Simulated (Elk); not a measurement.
## An inverse problem

Cell vectors (Å):

```
3.8640 0.0000 0.0000
0.0000 3.8640 0.0000
0.0000 0.0000 3.8640
```

```tsv
atom	a	b	c
La	0.5000	0.5000	0.5000
X	0.0000	0.0000	0.0000
```

Level of theory: PBEsol, all-electron APW+lo in Elk 11.2.3 with local patches, scalar-relativistic. k mesh 8×8×8, Fermi-Dirac smearing of 0.027 eV, RKmax 7.5, momentum cutoff 8 bohr⁻¹.

Directional Compton profiles J(p) of the electrons in bands (cores left out) of a crystal in the impulse approximation, Kohn-Sham momentum density, no correlation correction, a cell; Cartesian axes as in the cell vectors.

```
Directions : 100, 110, 111
```

| momentum (bohr⁻¹) | profile first (bohr) |
| --- | --- |
| 0 | 11.61 |
| 0.25 | 11.21 |
| 0.5 | 9.823 |
| 0.75 | 7.242 |
| 1 | 5.473 |
| 1.25 | 4.109 |
| 1.5 | 3.079 |
| 1.75 | 2.263 |
| 2 | 1.689 |
| 2.25 | 1.259 |
| 2.5 | 0.878 |
| 2.75 | 0.643 |
| 3 | 0.475 |
| 3.25 | 0.333 |
| 3.5 | 0.246 |
| 3.75 | 0.195 |
| 4 | 0.152 |

Task: All X atoms are one element. Which one was computed?

Result: Hg; the crystal is LaHg (Pm-3m).

Caveats: no spin-orbit coupling on heavy atoms; this read-out of Elk was held against a second program or published values on a few crystals only; momentum cutoff trims the tails of tight shells; anisotropy of a metal carries mesh noise.

Time and hardware: the Elk run behind this (2 atoms in its input, one SCF iteration) needed 1.8 min of wall time on one thread of Arm Neoverse V1. Command: `OMP_NUM_THREADS=1 elk`. The host was shared with other jobs, which can slow a run.
